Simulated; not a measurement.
Input and command of a calculation (plane waves; scalar-relativistic PAW potentials unless the input names others):

```yaml
crystal:
  lattice:
    - [2.6104537861, 0.0, 0.0]
    - [-1.305226893, 2.2607192941, 0.0]
    - [0.0, 0.0, 4.688913931]
  atoms:
    - { symbol: V, position: [0.6666666667, 0.3333333333, 0.75] }
    - { symbol: V, position: [0.3333333333, 0.6666666667, 0.25] }
basis:
  ecutwfc: 420
kpoints:
  mp_grid: { grid: [18, 18, 10] }
hamiltonian:
  xc: pbe
scf:
  occupations: { method: gaussian, width: 0.1 }
  convergence: { dr2_threshold: 1.0e-16 }
  max_iter: 60
output:
  forces: true
  eigenvalues: true
  stress: true
```

```bash
dft run input.yaml --threads 1 --pin off --max-ram 2560MiB --backend cpu --events-out ev --progress --plain --runs-dir out
```

Abridged log:
```
Basis set: ecut = 420 eV, 549 PW (Γ), exchange–correlation on 36×36×64 points (8 copies of the dense FFT grid, shifted against one another)
Bands: 17, of which v1, the nominal top of the filled ones, is band 13 counted from 1 (12 counted from 0)
Symmetry: 24 space group operations
k-points: 222 of 3240
SCF iter   1: F=—  HF=-5824.324029 eV  |F-HF|=—  |Δ(HF+E_count)|=         —  Δρ=4.98e-3  dr2=5.42e-3  ethr=1.77e-3  ⟨swp⟩=3.8  Hψ=13855  notcnv=0
SCF iter   2: F=—  HF=-5824.323071 eV  |F-HF|=—  |Δ(HF+E_count)|=   9.58e-4  Δρ=2.41e-3  dr2=1.42e-3  ethr=2.08e-5  ⟨swp⟩=1.0  Hψ=5553  notcnv=0
SCF iter   3: F=—  HF=-5824.322727 eV  |F-HF|=—  |Δ(HF+E_count)|=   3.44e-4  Δρ=4.04e-4  dr2=2.43e-5  ethr=5.46e-6  ⟨swp⟩=2.0  Hψ=4753  notcnv=0
SCF iter   4: F=—  HF=-5824.322795 eV  |F-HF|=—  |Δ(HF+E_count)|=   6.79e-5  Δρ=6.95e-5  dr2=7.33e-7  ethr=9.33e-8  ⟨swp⟩=2.7  Hψ=6704  notcnv=0
SCF iter   5: F=—  HF=-5824.322793 eV  |F-HF|=—  |Δ(HF+E_count)|=   1.58e-6  Δρ=3.80e-5  dr2=2.74e-7  ethr=2.82e-9  ⟨swp⟩=2.0  Hψ=6548  notcnv=0
SCF iter   6: F=—  HF=-5824.322793 eV  |F-HF|=—  |Δ(HF+E_count)|=  2.19e-10  Δρ=5.58e-6  dr2=6.43e-9  ethr=1.05e-9  ⟨swp⟩=3.0  Hψ=6586  notcnv=0
SCF iter   7: F=—  HF=-5824.322793 eV  |F-HF|=—  |Δ(HF+E_count)|=   1.89e-9  Δρ=7.57e-7  dr2=1.15e-10  ethr=2.47e-11  ⟨swp⟩=2.9  Hψ=6413  notcnv=0
SCF iter   8: F=—  HF=-5824.322793 eV  |F-HF|=—  |Δ(HF+E_count)|=  1.91e-11  Δρ=7.15e-8  dr2=1.03e-12  ethr=4.44e-13 (applied; sched 1.00e-12)  ⟨swp⟩=2.7  Hψ=6100  notcnv=0
SCF iter   9: F=—  HF=-5824.322793 eV  |F-HF|=—  |Δ(HF+E_count)|=  9.09e-13  Δρ=2.83e-9  dr2=1.14e-15  ethr=3.98e-15 (applied; sched 1.00e-12)  ⟨swp⟩=2.6  Hψ=6212  notcnv=0  defer=15
SCF iter  10: F=-5824.322793 eV  HF=-5824.322793 eV  |F-HF|=1.82e-12  |Δ(HF+E_count)|=  1.82e-12  Δρ=1.88e-10  dr2=5.36e-18  ethr=1.00e-12  ⟨swp⟩=2.2  Hψ=7820  notcnv=0
SCF 1 converged in 10 iterations: F = -5824.322793 eV  dr2 = 5.36e-18
SCF converged after 10 iterations
Free energy (F): -5824.322793 eV
Harris-Foulkes:  -5824.322793 eV  (|F-HF|=1.82e-12)
Internal energy: -5824.305557 eV  (E = F + TS)
E sigma→0 (E₀):  -5824.314175 eV
Entropy (-TS):   -0.017236 eV (-8.618 meV/atom)
Fermi energy:    16.378440 eV
--- Forces (eV/Å), atoms counted from 1 ---
  atom   1  V      0.00000000     0.00000000     0.00000000
  atom   2  V      0.00000000     0.00000000     0.00000000
--- Stress (GPa, compression-positive) ---
        0.002343       0.000000       0.000000
        0.000000       0.002343       0.000000
        0.000000       0.000000      -0.007484
  P = ⅓ Tr σ = -0.0009 GPa (-0.009 kbar)
```

One setting here is needlessly strict: a threshold far tighter than needed (scf.convergence.dr2_threshold: not typed → 1e-16). It leaves the result as it was and can only cost iterations: the run converged in 10 SCF iterations with an energy at zero smearing within 0.01 meV/atom of the reference's, pressure 0.00 GPa, largest force 0.000 eV/Å, no gap on the mesh. A reference run on usual settings, whose relaxation ended at this geometry, converged, and the end of its own relaxation has pressure 0.00 GPa, largest force 0.000 eV/Å, no gap on the mesh.

It took 6.3 s on 1 thread of Arm Neoverse V1 (shared host), peak memory 0.35 GiB.